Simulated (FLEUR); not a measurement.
# BiO (R3m) in FLEUR: notebook

One crystal, BiO, is run at these levels: LDA, PBE, PBEsol, RPBE; tasks: single point.

All numbers are computed with FLEUR MaX-R8.1 (later development tree); they aren't measurements. Logs are shortened: lines on timing, memory, paths and dates and some standing lists are left out, and cuts for length are marked.

## Step 1: The structure

It takes space group R3m (No. 160, trigonal). The conventional cell has a = 4.000 Å, b = 4.000 Å, c = 9.367 Å, α = 90.00°, β = 90.00°, γ = 120.00°. Bi (site symmetry 3m) is surrounded by 4 O at 2.41 to 2.44 Å. Around O (site symmetry 3m) lie 4 Bi at 2.41 to 2.44 Å.

The cell comes from a database or a generator and needn't be the stable form of this composition.

## Step 2: Single point, LDA

Contents of inp.xml:

```xml
<?xml version="1.0" encoding="UTF-8" standalone="no"?>
<fleurInput fleurInputVersion="0.39">
   <comment>
      BiO                                                                                                 
   </comment>
   <calculationSetup>
      <cutoffs Kmax="4.39" Gmax="13.6" GmaxXC="13.6" numbands="0"/>
      <scfLoop itmax="60" minDistance="0.00001" maxIterBroyd="15" imix="Anderson" alpha="0.05" precondParam="0.0" spinf="2.0" sdNocoIR="T"/>
      <coreElectrons ctail="T" frcor="F" kcrel="0" coretail_lmax="0"/>
      <xcFunctional name="vwn" relativisticCorrections="F"/>
      <magnetism jspins="1"/>
      <soc l_soc="F" theta="0.0" phi="0.0" spav="F"/>
      <expertModes spex="0" secvar="F"/>
      <geometryOptimization l_f="F" forcealpha="1.0" forcemix="BFGS" epsdisp="0.00001" epsforce="0.00001"/>
      <ldaU l_linMix="F" mixParam="0.05" spinf="1.0"/>
   </calculationSetup>
   <cell>
      <bzIntegration valenceElectrons="27.0" mode="hist" fermiSmearingEnergy="0.00183747">
         <kPointListSelection listName="default-1"/>
         <!-- k-points included here -->
         <xi:include xmlns:xi="http://www.w3.org/2001/XInclude" href="kpts.xml"> </xi:include>
      </bzIntegration>
      <!-- symmetry operations included here -->
      <xi:include xmlns:xi="http://www.w3.org/2001/XInclude" href="sym.xml"> </xi:include>
      <bulkLattice scale="1.0">
         <bravaisMatrix>
            <row-1>    3.7792605226896585     2.1819570801508004     5.9003460905457521</row-1>
            <row-2>   -3.7792605226896585     2.1819570801508004     5.9003460905457521</row-2>
            <row-3>    0.0000000000000000    -4.3639141603016007     5.9003460905457521</row-3>
         </bravaisMatrix>
      </bulkLattice>
   </cell>
   <atomSpecies>
      <species name="Bismuth (Bi)" element="Bi" atomicNumber="83">
         <mtSphere radius="2.53" gridPoints="843" logIncrement="0.016"/>
         <atomicCutoffs lmax="10" lnonsphr="10"/>
         <electronConfig flipSpins="F">
            <coreConfig>(1s1/2) (2s1/2) (2p1/2) (2p3/2) (3s1/2) (3p1/2) (3p3/2) (4s1/2) (3d3/2) (3d5/2) (4p1/2) (4p3/2) (5s1/2) (4d3/2) (4d5/2) (4f5/2) (4f7/2)</coreConfig>
            <valenceConfig>(5p1/2) (5p3/2) (6s1/2) (5d3/2) (5d5/2) (6p1/2) (6p3/2)</valenceConfig>
            <stateOccupation state="(6p1/2)" spinUp="0.500000" spinDown="0.500000"/>
            <stateOccupation state="(6p3/2)" spinUp="1.000000" spinDown="1.000000"/>
         </electronConfig>
         <energyParameters s="6" p="6" d="5" f="5"/>
         <lo type="SCLO" l="1" n="5" eDeriv="0"/>
         <lo type="SCLO" l="1" n="5" eDeriv="1"/>
         <lo type="SCLO" l="0" n="6" eDeriv="2"/>
         <lo type="SCLO" l="2" n="5" eDeriv="2"/>
         <lo type="SCLO" l="3" n="5" eDeriv="2"/>
      </species>
      <species name="Oxygen (O)" element="O" atomicNumber="8">
         <mtSphere radius="1.64" gridPoints="549" logIncrement="0.019"/>
         <atomicCutoffs lmax="8" lnonsphr="8"/>
         <electronConfig flipSpins="F">
            <coreConfig>(1s1/2)</coreConfig>
            <valenceConfig>(2s1/2) (2p1/2) (2p3/2)</valenceConfig>
            <stateOccupation state="(2p1/2)" spinUp="0.666667" spinDown="0.666667"/>
            <stateOccupation state="(2p3/2)" spinUp="1.333333" spinDown="1.333333"/>
         </electronConfig>
         <energyParameters s="2" p="2" d="3" f="4"/>
         <lo type="SCLO" l="0" n="2" eDeriv="2"/>
         <lo type="SCLO" l="1" n="2" eDeriv="2"/>
         <lo type="SCLO" l="2" n="3" eDeriv="2"/>
      </species>
   </atomSpecies>
   <atomGroups>
      <atomGroup species="Bismuth (Bi)">
         <relPos label="                   1">.0072720000 .0072720000 .0072720000</relPos>
         <force calculate="T" relaxXYZ="TTT"/>
      </atomGroup>
      <atomGroup species="Oxygen (O)">
         <relPos label="                   2">.2677280000 .2677280000 .2677280000</relPos>
         <force calculate="T" relaxXYZ="TTT"/>
      </atomGroup>
   </atomGroups>
   <output dos="F" band="F" slice="F">
      <checks vchk="F" cdinf="F"/>
      <bandDOS minEnergy="-.5*Htr" maxEnergy="0.5*Htr" sigma="0.015" storeEVData="T"/>
      <vacuumDOS vacdos="F" integ="F" star="F" nstars="0" locx1="0.0" locy1="0.0" locx2="0.0" locy2="0.0" nstm="0" tworkf="0.0"/>
      <unfoldingBand unfoldBand="F" supercellX="1" supercellY="1" supercellZ="1"/>
      <plotting iplot="0" polar="F">
         <plot TwoD="T" vec1="  1.0  0.0  0.0" vec2="  0.0  1.0  0.0" vec3="  0.0  0.0  1.0" zero="  0.0  0.0  0.0" file="plot"/>
      </plotting>
      <chargeDensitySlicing numkpt="0" minEigenval="0.0" maxEigenval="0.0" nnne="0" pallst="F"/>
      <specialOutput eonly="F"/>
      <moessbauerParams electricFieldGradient="T" isomerShift="T" coreHyperfine="T" valenceHyperfine="T"/>
      <magneticCircularDichroism mcd="F" energyLo="-10.0" energyUp="0.0"/>
   </output>
  <!-- We include the file relax.xml here to enable relaxations (see documentation) -->
  <xi:include xmlns:xi="http://www.w3.org/2001/XInclude" href="relax.xml"> <xi:fallback/> </xi:include>
</fleurInput>
```

Contents of crystal.txt:

```
BiO
&input cartesian=F /
1.9998985427  1.1546419620  3.1223286876
-1.9998985427  1.1546419620  3.1223286876
0.0000000000  -2.3092839240  3.1223286876
1.8897261246
1.0 1.0 1.0

2
83 0.0072720000  0.0072720000  0.0072720000
8 0.2677280000  0.2677280000  0.2677280000

&kpt div1=8 div2=8 div3=8 gamma=T /
```

Potentials or basis: all-electron, FLAPW.

Started as:

```console
$ inpgen -f crystal.txt -profile fastHighL
$ # inp.xml edited to the form shown
$ fleur_MPI
```

Standard output:

```text
Welcome to FLEUR        (www.flapw.de)
      MaX-Release 8.1          (www.max-centre.eu)

 ========== k-point set info ==========
 Selected k-point list: default-1
 k-point list type: mesh
 8 x 8 x 8
 Number of k points: 65

 ------------Calculation Setup---------------------------
 Number of MPI-tasks      :            1
 Number of PE/node        :            1
 Number of OMP-threads    :            1
 Most efficient MPI parallelization for:
           1           5          13          65
 Additional eigenvalue parallelization possible
 Number of basis functions:          496
 Approximate size of matrices (H+S) per k-point:         0.007 GB
 --------------------------------------------------------
 Iteration:     1   Distance:      23.27868431 me/bohr^3
 Iteration:     2   Distance:      19.31737985 me/bohr^3
 Iteration:     3   Distance:       8.92104962 me/bohr^3
 Iteration:     4   Distance:      11.13513891 me/bohr^3
 Iteration:     5   Distance:       1.19012191 me/bohr^3
 Iteration:     6   Distance:       1.60326633 me/bohr^3
 Iteration:     7   Distance:       0.62231036 me/bohr^3
 Iteration:     8   Distance:       0.57657327 me/bohr^3
 Iteration:     9   Distance:       0.05338789 me/bohr^3
 Iteration:    10   Distance:       0.02468409 me/bohr^3
 Iteration:    11   Distance:       0.01179662 me/bohr^3
 Iteration:    12   Distance:       0.00069839 me/bohr^3
 Iteration:    13   Distance:       0.00094628 me/bohr^3
 Iteration:    14   Distance:       0.00039357 me/bohr^3
 Iteration:    15   Distance:       0.00003591 me/bohr^3
 Iteration:    16   Distance:       0.00002934 me/bohr^3
 Iteration:    17   Distance:       0.00001401 me/bohr^3
 Iteration:    18   Distance:       0.00000235 me/bohr^3

 ********************************************************************
 Run finished successfully
 Stop message:
   all done
 ********************************************************************
```

It took 2.3 min on 1 thread of Arm Neoverse V2, shared host; peak memory 0.08 GiB.

What came out:

```yaml
Free_energy: -588974.6941 eV
Band_gap_on_the_k_mesh: none (metal or under the smearing width)
Valence_electrons_inside_the_program's_atomic_spheres: Bi 18.35; O 5.12 (radii Bi 2.53, O 1.64 bohr)
```

Levels at points of the mesh, in eV from the Fermi level:
| k point | band 10 | band 11 | band 12 | band 13 | band 14 | band 15 | band 16 | band 17 |
| --- | --- | --- | --- | --- | --- | --- | --- | --- |
| (0.00, 0.00, 0.00) | -10.35 | -4.39 | -4.39 | -4.13 | 2.00 | 2.00 | 2.31 | 5.31 |
| (0.00, 0.00, 0.50) | -11.57 | -4.92 | -4.71 | -4.61 | 0.19 | 2.42 | 2.74 | 6.61 |
| (0.00, 0.50, 0.50) | -11.63 | -5.78 | -5.50 | -2.78 | -1.98 | 3.12 | 3.13 | 4.48 |
| (0.50, 0.50, 0.50) | -11.18 | -5.19 | -4.92 | -4.92 | 0.40 | 2.22 | 2.22 | 6.31 |

Core levels (eV from the Fermi level):
| atom | levels |
| --- | --- |
| 1 Bi | 1s1/2 -90450.5, 2s1/2 -16236.1, 2p1/2 -15602.0, 2p3/2 -13284.1, 3s1/2 -3916.1, 3p1/2 -3629.3, 3p3/2 -3110.4, 4s1/2 -895.7, 3d3/2 -2639.6, 3d5/2 -2529.5, 4p1/2 -771.1, 4p3/2 -643.0, 5s1/2 -154.3, 4d3/2 -440.1, 4d5/2 -416.2, 4f5/2 -152.5, 4f7/2 -147.0 |
| 2 O | 1s1/2 -503.2 |

Caveat: spin-orbit coupling is left out, which moves the levels of the heavy elements; an odd number of electrons without spin polarisation forces a metal; a magnetic or distorted state may lie lower.

## Step 3: Single point, PBE

inp.xml, as its differences from that of step 2:

```diff
@@ -9,3 +9,3 @@
       <coreElectrons ctail="T" frcor="F" kcrel="0" coretail_lmax="0"/>
-      <xcFunctional name="vwn" relativisticCorrections="F"/>
+      <xcFunctional name="pbe" relativisticCorrections="F"/>
       <magnetism jspins="1"/>
```

crystal.txt is that of step 2.

Potentials or basis: all-electron, FLAPW.

Started as:

```console
$ inpgen -f crystal.txt -profile fastHighL
$ # inp.xml edited to the form shown
$ fleur_MPI
```

Wall time 2.4 min (1 thread of Arm Neoverse V2, shared host); peak memory 0.09 GiB.

It converged, with:

* Free energy: -589299.2076 eV
* Band gap on the k mesh: none (metal or under the smearing width)
* Valence electrons inside the program's atomic spheres: Bi 18.33; O 5.15 (radii Bi 2.53, O 1.64 bohr)

Levels at points of the mesh, in eV from the Fermi level:
```csv
k point,band 10,band 11,band 12,band 13,band 14,band 15,band 16,band 17
"(0.00, 0.00, 0.00)",-10.38,-4.39,-4.39,-4.13,2.09,2.09,2.39,5.33
"(0.00, 0.00, 0.50)",-11.51,-4.91,-4.69,-4.60,0.17,2.48,2.80,6.58
"(0.00, 0.50, 0.50)",-11.55,-5.76,-5.48,-2.77,-2.00,3.16,3.17,4.55
"(0.50, 0.50, 0.50)",-11.11,-5.17,-4.91,-4.91,0.38,2.27,2.27,6.30
```

Core levels (eV from the Fermi level):
| atom | levels |
| --- | --- |
| 1 Bi | 1s1/2 -90521.2, 2s1/2 -16247.2, 2p1/2 -15607.4, 2p3/2 -13287.1, 3s1/2 -3919.3, 3p1/2 -3630.8, 3p3/2 -3111.2, 4s1/2 -897.5, 3d3/2 -2639.7, 3d5/2 -2529.6, 4p1/2 -772.1, 4p3/2 -644.0, 5s1/2 -154.3, 4d3/2 -440.5, 4d5/2 -416.6, 4f5/2 -152.4, 4f7/2 -146.9 |
| 2 O | 1s1/2 -507.1 |

Caveat: spin-orbit coupling is left out, which moves the levels of the heavy elements; an odd number of electrons without spin polarisation forces a metal; a magnetic or distorted state may lie lower.

## Step 4: Single point, PBEsol

inp.xml, as its differences from that of step 3:

```diff
@@ -9,3 +9,3 @@
       <coreElectrons ctail="T" frcor="F" kcrel="0" coretail_lmax="0"/>
-      <xcFunctional name="pbe" relativisticCorrections="F"/>
+      <xcFunctional name="PBEs" relativisticCorrections="F"/>
       <magnetism jspins="1"/>
```

crystal.txt is that of step 3.

Started as:

```console
$ inpgen -f crystal.txt -profile fastHighL
$ # inp.xml edited to the form shown
$ fleur_MPI
```

It took 2.4 min on 1 thread of Arm Neoverse V2, shared host; peak memory 0.09 GiB.

The run converged. Its results:

```
Free energy                                           : -589136.8286 eV
Band gap on the k mesh                                : none (metal or under the smearing width)
Valence electrons inside the program's atomic spheres : Bi 18.34; O 5.13 (radii Bi 2.53, O 1.64 bohr)
```

Levels at points of the mesh, in eV from the Fermi level:
| k point | band 9 | band 10 | band 11 | band 12 | band 13 | band 14 | band 15 | band 16 | band 17 | band 18 |
| --- | --- | --- | --- | --- | --- | --- | --- | --- | --- | --- |
| (0.00, 0.00, 0.00) | -19.59 | -10.35 | -4.38 | -4.38 | -4.12 | 2.07 | 2.07 | 2.38 | 5.26 | 9.87 |
| (0.00, 0.00, 0.50) | -18.88 | -11.51 | -4.90 | -4.70 | -4.60 | 0.19 | 2.48 | 2.79 | 6.54 | 8.96 |
| (0.00, 0.50, 0.50) | -18.65 | -11.56 | -5.77 | -5.48 | -2.76 | -2.00 | 3.17 | 3.17 | 4.45 | 8.47 |
| (0.50, 0.50, 0.50) | -18.84 | -11.12 | -5.18 | -4.91 | -4.91 | 0.40 | 2.27 | 2.27 | 6.24 | 9.60 |

Core levels (eV from the Fermi level):
```
atom                                                                                                                                                                                                                                                     levels
1 Bi  1s1/2 -90490.4, 2s1/2 -16242.1, 2p1/2 -15604.1, 2p3/2 -13285.1, 3s1/2 -3917.8, 3p1/2 -3629.9, 3p3/2 -3110.7, 4s1/2 -896.7, 3d3/2 -2639.4, 3d5/2 -2529.3, 4p1/2 -771.6, 4p3/2 -643.5, 5s1/2 -154.2, 4d3/2 -440.2, 4d5/2 -416.3, 4f5/2 -152.4, 4f7/2 -146.9
 2 O                                                                                                                                                                                                                                               1s1/2 -505.4
```

Caveat: spin-orbit coupling is left out, which moves the levels of the heavy elements; an odd number of electrons without spin polarisation forces a metal; a magnetic or distorted state may lie lower.

## Step 5: Single point, RPBE

inp.xml, as its differences from that of step 4:

```diff
@@ -9,3 +9,3 @@
       <coreElectrons ctail="T" frcor="F" kcrel="0" coretail_lmax="0"/>
-      <xcFunctional name="PBEs" relativisticCorrections="F"/>
+      <xcFunctional name="Rpbe" relativisticCorrections="F"/>
       <magnetism jspins="1"/>
```

crystal.txt is that of step 4.

Potentials or basis: all-electron, FLAPW.

Started as:

```console
$ inpgen -f crystal.txt -profile fastHighL
$ # inp.xml edited to the form shown
$ fleur_MPI
```

Standard output:

```text
Welcome to FLEUR        (www.flapw.de)
      MaX-Release 8.1          (www.max-centre.eu)

 ========== k-point set info ==========
 Selected k-point list: default-1
 k-point list type: mesh
 8 x 8 x 8
 Number of k points: 65

 ------------Calculation Setup---------------------------
 Number of MPI-tasks      :            1
 Number of PE/node        :            1
 Number of OMP-threads    :            1
 Most efficient MPI parallelization for:
           1           5          13          65
 Additional eigenvalue parallelization possible
 Number of basis functions:          496
 Approximate size of matrices (H+S) per k-point:         0.007 GB
 --------------------------------------------------------
 Iteration:     1   Distance:      23.42624539 me/bohr^3
 Iteration:     2   Distance:      19.49543991 me/bohr^3
 Iteration:     3   Distance:       8.49100527 me/bohr^3
 Iteration:     4   Distance:      11.27519307 me/bohr^3
 Iteration:     5   Distance:       0.74320351 me/bohr^3
 Iteration:     6   Distance:       1.19631648 me/bohr^3
 Iteration:     7   Distance:       0.39602624 me/bohr^3
 Iteration:     8   Distance:       0.25187249 me/bohr^3
 Iteration:     9   Distance:       0.11408438 me/bohr^3
 Iteration:    10   Distance:       0.08695994 me/bohr^3
 Iteration:    11   Distance:       0.01338408 me/bohr^3
 Iteration:    12   Distance:       0.00281188 me/bohr^3
 Iteration:    13   Distance:       0.00589413 me/bohr^3
 Iteration:    14   Distance:       0.00054927 me/bohr^3
 Iteration:    15   Distance:       0.00067963 me/bohr^3
 Iteration:    16   Distance:       0.00052259 me/bohr^3
 Iteration:    17   Distance:       0.00014427 me/bohr^3
 Iteration:    18   Distance:       0.00004820 me/bohr^3
 Iteration:    19   Distance:       0.00002256 me/bohr^3
 Iteration:    20   Distance:       0.00002022 me/bohr^3
 Iteration:    21   Distance:       0.00000494 me/bohr^3

 ********************************************************************
 Run finished successfully
 Stop message:
   all done
 ********************************************************************
```

It took 2.8 min on 1 thread of Arm Neoverse V2, shared host; peak memory 0.09 GiB.

What came out:

* Free energy: -589316.5636 eV
* Band gap on the k mesh: none (metal or under the smearing width)
* Valence electrons inside the program's atomic spheres: Bi 18.33; O 5.17 (radii Bi 2.53, O 1.64 bohr)

Core levels (eV from the Fermi level):
```tsv
atom	levels
1 Bi	1s1/2 -90521.9, 2s1/2 -16247.1, 2p1/2 -15604.6, 2p3/2 -13285.0, 3s1/2 -3919.2, 3p1/2 -3630.0, 3p3/2 -3110.5, 4s1/2 -897.8, 3d3/2 -2639.0, 3d5/2 -2528.9, 4p1/2 -772.2, 4p3/2 -644.1, 5s1/2 -154.3, 4d3/2 -440.4, 4d5/2 -416.5, 4f5/2 -152.2, 4f7/2 -146.7
2 O	1s1/2 -507.1
```

Caveat: spin-orbit coupling is left out, which moves the levels of the heavy elements; an odd number of electrons without spin polarisation forces a metal; a magnetic or distorted state may lie lower.

## Step 6: The runs side by side

```tsv
level	gap on the mesh (eV)
LDA	none
PBE	none
PBEsol	none
RPBE	none
```

Alike in all rows: task single point; potentials or basis all-electron, FLAPW; no spin polarisation; cell as given; k mesh 8 × 8 × 8; smearing fermi-dirac 0.05 eV; kmax 4.39 1/bohr.

Every run on the cell as given and a fine mesh finds a metal.

Caveats: spin-orbit coupling is left out, which moves the levels of the heavy elements; an odd number of electrons without spin polarisation forces a metal; a magnetic or distorted state may lie lower.

Compare energies only between runs with the same functional and basis.
